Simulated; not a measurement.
## Two states of MnPtF6

```yaml
crystal:
  lattice:
    - [2.52802, 1.45956, 4.71168]
    - [-2.52802, 1.45956, 4.71168]
    - [0.00000, -2.91911, 4.71168]
  atoms:
    - { symbol: F, position: [0.23900, 0.64900, 0.87200] }
    - { symbol: F, position: [0.87200, 0.23900, 0.64900] }
    - { symbol: F, position: [0.64900, 0.87200, 0.23900] }
    - { symbol: F, position: [0.76100, 0.35100, 0.12800] }
    - { symbol: F, position: [0.12800, 0.76100, 0.35100] }
    - { symbol: F, position: [0.35100, 0.12800, 0.76100] }
    - { symbol: Pt, position: [0.00000, 0.00000, 0.00000] }
    - { symbol: Mn, position: [0.50000, 0.50000, 0.50000] }
```

Single point with r2SCAN. Cutoff 500 eV, PAW datasets, 4×4×4 Γ-centred k mesh, fermi-dirac filling (width 0.1 eV).

State A: no moments (no spin polarisation). State B: Mn8 up (collinear spin).

Q: Compare the two self-consistent states.

A: State B is lower by 479.5 meV an atom at zero smearing; in free energy at this smearing B lies -464.1 meV an atom from A.

```json
{"state": "A", "free energy (meV/atom)": "464.1", "largest moment in a small sphere (μB)": "0.00", "net moment (μB/cell)": "0.00", "gap on mesh (eV)": "metal", "pressure (GPa)": "6.3", "largest force (eV/Å)": "2.73"}
{"state": "B", "free energy (meV/atom)": "0.0", "largest moment in a small sphere (μB)": "4.09", "net moment (μB/cell)": "5.00", "gap on mesh (eV)": "1.88", "pressure (GPa)": "13.1", "largest force (eV/Å)": "1.65"}
```

Origin: a database entry at a rescaled volume. Caveats: no spin-orbit coupling, which can shift this gap by tenths of an eV; atoms or cell far from equilibrium; odd electron count without spin polarisation, so a magnetic state may lie lower; forces this large suggest misplaced atoms in the database entry; the k mesh is coarse if the cell is a metal.

Run times: of two timed runs behind this (inputs of 8 atoms), the shorter took 83 s of wall time and the longer 2.1 min, on one thread (processor not recorded). The program was a development build.
